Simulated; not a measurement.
**Cd: states over the whole Brillouin zone**

Is Cd a metal, and what do its states look like over the zone? Levels and slopes are computed on a dense mesh; the geometry is as given.

Program: an electronic-structure code. Level of theory: DFT PBE, scalar-relativistic, plane waves, PAW; levels and slopes on a dense k mesh at the converged density. These are calculated values, not measurements.

### Step 1. The system as given

It takes space group R-3m (No. 166, trigonal). The conventional cell has a = 3.216 Å, b = 3.216 Å, c = 7.348 Å, α = 90.00°, β = 90.00°, γ = 120.00°. Cd (site symmetry -3m) has 12 Cd at 3.07 to 3.22 Å as nearest neighbours.

Coordinates:

```cif
data_structure
_symmetry_space_group_name_H-M 'P 1'
_symmetry_Int_Tables_number 1
_cell_length_a 3.0735
_cell_length_b 3.0735
_cell_length_c 3.0735
_cell_angle_alpha 63.092
_cell_angle_beta 63.092
_cell_angle_gamma 63.092
_cell_volume 21.94
loop_
_atom_site_label
_atom_site_type_symbol
_atom_site_fract_x
_atom_site_fract_y
_atom_site_fract_z
_atom_site_occupancy
Cd1 Cd 0.00000 0.00000 0.00000 1
```

The structure comes from the Materials Project (structure only) and is not relaxed.

### Step 2. Self-consistency and the dense mesh

Contents of input.yaml:

```yaml
crystal:
  lattice:
    - [1.60802915, 0.92839606, 2.44928741]
    - [-1.60802915, 0.92839606, 2.44928741]
    - [0.0, -1.85679213, 2.44928741]
  atoms:
    - { symbol: Cd, position: [0.0, 0.0, 0.0] }
basis:
  ecutwfc: 420
kpoints:
  mp_grid: { grid: [18, 18, 18] }
hamiltonian:
  xc: pbe
  pseudopotentials: { kind: paw }
scf:
  occupations: { method: gaussian, width: 0.05 }
output:
  forces: true
  eigenvalues: true
  eigenstates:
    nscf_kmesh: { grid: [18, 18, 18] }
    top_band: c6
    de_dk: true
    localisation: false
  stress: true
checkpoint:
  write: ck
  compress: false
  write_wavefunctions: false
  write_every: 100000
```

Started as:

```bash
> dft run input.yaml --threads 1 --pin off --max-ram 3072MiB --backend cpu --events-out ev --progress --plain --runs-dir out
```

What it wrote:

```text
Warning: RAYON_NUM_THREADS=1 ignored (pool sized by the plan → 1); use --threads N
Engine: dft, aarch64-unknown-linux-gnu
Pseudopotentials: kind: paw
Pseudopotential: Cd, paw, valence charge 20, recommended cutoff 420 eV (normal), Cd.paw
Functional definition: PBE
  parameter kappa = 0.804
  parameter beta = 0.06672455060314922
  exchange = pbe_x(kappa = kappa, mu = beta*pi^2/3)
  correlation = pbe_c(beta = beta)
Crystal: 1 atoms, lattice volume = 21.939 Å³
Basis set: ecut = 420 eV, 435 PW (Γ), exchange–correlation on 48×48×48 points (8 copies of the dense FFT grid, shifted against one another)
Bands: 14, of which v1, the nominal top of the filled ones, is band 10 counted from 1 (9 counted from 0)
Symmetry: 12 space group operations
Space group: R-3m (ITA 166), of the structure as read, at distance tolerance 2.8e-5 Å
k-points: 580 of 5832
Non-local potential: Cd, projectors of the file, l = 0: 3, l = 1: 2, l = 2: 2, l = 3: 1
PAW form: soft (Blöchl's): semilocal exchange-correlation on the pseudo side does not see the compensation charge
PAW one-centre angular grid: Cd, 590 points (default); XC on 64 Gauss nodes
Initial density: superposition of atomic densities (neutral atoms: chi_scale 0, normalization atom), corrected by the library's trained network
Initial wavefunctions: pseudopotential atomic-orbital guess
Functional: x = pbe(κ = 0.804, μ = 0.2195149727645171), c = pbe(β = 0.06672455060314922)
SCF iter   1: F=—  HF=-8254.441167 eV  |F-HF|=—  |Δ(HF+E_count)|=         —  Δρ=5.06e-4  dr2=2.88e-5  ethr=1.77e-3  ⟨swp⟩=5.8  Hψ=41966  notcnv=0
preconditioner: auto → none  [metal: Δε(μ)=0.025 eV  Ē_g=16.346 eV  σ=0.050 eV  W_gap=0.28  n_scr=8 (ndim 8)  ℏωp=27.5 eV  f_vac=0.000  D(μ)=0.42/eV (n_scr^D=0)  sad-step TF]
SCF iter   2: F=—  HF=-8254.441329 eV  |F-HF|=—  |Δ(HF+E_count)|=   1.62e-4  Δρ=3.25e-4  dr2=1.32e-5  ethr=1.44e-7  ⟨swp⟩=2.4  Hψ=18817  notcnv=0
SCF iter   3: F=—  HF=-8254.441352 eV  |F-HF|=—  |Δ(HF+E_count)|=   2.30e-5  Δρ=6.49e-5  dr2=7.34e-7  ethr=6.59e-8  ⟨swp⟩=2.0  Hψ=11581  notcnv=0
SCF iter   4: F=—  HF=-8254.441337 eV  |F-HF|=—  |Δ(HF+E_count)|=   1.47e-5  Δρ=3.54e-5  dr2=1.95e-7  ethr=3.67e-9  ⟨swp⟩=2.0  Hψ=13319  notcnv=0
SCF iter   5: F=—  HF=-8254.441337 eV  |F-HF|=—  |Δ(HF+E_count)|=   4.85e-8  Δρ=1.42e-5  dr2=3.55e-8  ethr=9.76e-10  ⟨swp⟩=2.1  Hψ=11602  notcnv=0
SCF iter   6: F=—  HF=-8254.441337 eV  |F-HF|=—  |Δ(HF+E_count)|=   1.04e-8  Δρ=3.76e-6  dr2=2.61e-9  ethr=1.78e-10  ⟨swp⟩=2.0  Hψ=10943  notcnv=0
SCF iter   7: F=—  HF=-8254.441337 eV  |F-HF|=—  |Δ(HF+E_count)|=  8.84e-10  Δρ=4.66e-7  dr2=4.35e-11  ethr=1.30e-11  ⟨swp⟩=2.0  Hψ=10996  notcnv=0
SCF iter   8: F=-8254.441337 eV  HF=-8254.441337 eV  |F-HF|=0.00e0  |Δ(HF+E_count)|=  1.46e-11  Δρ=3.42e-8  dr2=2.16e-13  ethr=1.00e-12  ⟨swp⟩=5.1  Hψ=30751  notcnv=0
SCF 1 converged in 8 iterations: F = -8254.441337 eV  dr2 = 2.16e-13
NSCF: frozen V_eff on 580 k-points
SCF converged after 8 iterations
Free energy (F): -8254.441337 eV
Harris-Foulkes:  -8254.441337 eV  (|F-HF|=0.00e0)
Internal energy: -8254.440808 eV  (E = F + TS)
E sigma→0 (E₀):  -8254.441072 eV
Entropy (-TS):   -0.000530 eV (-0.530 meV/atom)
Fermi energy:    14.314146 eV
--- Per-component energies (eV) ---
  E_band       = -399.102235
  E_kinetic    = 504.932339
  E_local      = -2949.824084  (includes V_loc(G=0)·N_el)
  E_nonlocal   = 32.052555
  E_hartree    = 1387.167560
  E_xc         = -177.217757
  E_vxc        = -222.294419  (∫ρ·V_xc dr)
  E_paw        = -4082.049597  (= ΣΔE_a)
  E_vpaw       = -538.303725  (= ΣTr[D̂ρ^β])
  E_aug_tail   = 0.000013  (compensation charges beyond the density's cutoff)
  E_ewald      = -2969.501837
  E_smearing   = -0.000530  (= −TS)
  E_closure    = 0.000000  (closes the sum)
  Σ components = -8254.441337   (vs F -8254.441337, Δ=0.00e0)
--- Forces (eV/Å), atoms counted from 1 ---
  atom   1  Cd     0.00000000     0.00000000     0.00000000
  max |Σ_I F_I| component: 1.64e-32 eV/Å
--- Stress (GPa, compression-positive) ---
        1.969547       0.000000      -0.000000
        0.000000       1.969547      -0.000000
        0.000000      -0.000000       2.033157
  P = ⅓ Tr σ = 1.9908 GPa (19.908 kbar)
--- Band table (eV; the first three rows and the last of 580) ---
  k-point 0: bands = ["-88.6369", "-49.6713", "-49.6713", "-49.6651", "5.1251", "5.1251", "5.3347", "5.6185", "5.6864", "5.6864", "27.2136", "28.2246", "28.2246", "30.8661"]
  k-point 1: bands = ["-88.6368", "-49.6721", "-49.6714", "-49.6655", "5.1243", "5.1330", "5.3442", "5.6820", "5.6844", "5.6974", "26.8093", "27.6720", "28.1659", "30.6852"]
  k-point 2: bands = ["-88.6366", "-49.6747", "-49.6717", "-49.6664", "5.1045", "5.1527", "5.3755", "5.6797", "5.6820", "5.9378", "25.1237", "27.5198", "28.0081", "30.3725"]
  k-point 579: bands = ["-88.6332", "-49.7081", "-49.6799", "-49.6799", "4.7368", "5.2014", "5.2014", "6.0927", "6.0927", "12.4286", "13.8960", "25.6502", "25.6502", "26.2319"]
--- Fermi surface from the table of eigenstates, both spin states counted (twice the sheets' area in a run without spin) ---
  How far the three rows differ hints at the mesh's error and does not bound it.
  reading                E - E_F (eV)   area (Å⁻²)  resistivity times mean free path along x, y, z (Ω·m²), under one mean free path over the surface
  by tetrahedra                0.0109       36.732  8.0690e-16  8.0690e-16  8.8814e-16
  by the states' slopes        0.0063       40.785  7.1772e-16  7.1772e-16  8.2260e-16
  on every second point       -0.0051       28.790  1.0264e-15  1.0264e-15  1.1407e-15
```

Wall time 32 s (1 thread of Arm Neoverse N1, shared host); peak memory 0.41 GiB.

### Step 3. What the table of eigenstates holds

Levels at named points, in eV from the Fermi level, on the 18×18×18 mesh:

```csv
band,Γ,T,L,F,lowest,highest
10,-8.63,-1.89,-2.39,-0.77,-8.63,1.79
11,far,-0.42,-1.57,1.42,-1.57,12.91
```

### Step 4. The Fermi surface

Band 10: an open network that joins neighbouring zones in all directions; mean Fermi speed 14 × 10⁵ m/s.
Band 11: three electron pockets centred at L (each 2.2 % of the zone) and one electron pocket centred at T (0.41 % of the zone); mean Fermi speed 16 × 10⁵ m/s.

The sheets in more detail.

Band 10: 10 to 17 × 10⁵ m/s over most of the sheet, 14 × 10⁵ m/s on average over states. Band 11: 9.5 to 18 × 10⁵ m/s over most of the sheet, 16 × 10⁵ m/s on average over states.

Closed pockets.

The electron pocket of band 11 at T: about 0.14 Å⁻², so F = ħA/2πe ≈ 1.5 kT; it holds 0.0082 electrons per cell.

In a rigid-band picture, lowering the level by 0.25 eV removes 0.091 electrons a cell and raising it adds 0.092; the density of states goes from 0.37 through 0.37 to 0.36 states/eV.

### Step 5. Results

```
                                                      quantity                    value
                 bands with resolved sheets at the Fermi level                        2
                          density of states at the Fermi level  0.37 states/eV per cell
intraband plasma frequencies, principal values in rising order      8.9, 9.0 and 9.0 eV
```

Two bands cross the Fermi level with sheets large enough to resolve; this is a three-dimensional metal. Band 10 adds most to the density of states (0.20 states/eV), with a mean Fermi speed of 14 × 10⁵ m/s. Necks and pockets thinner than about two mesh steps aren't resolved.
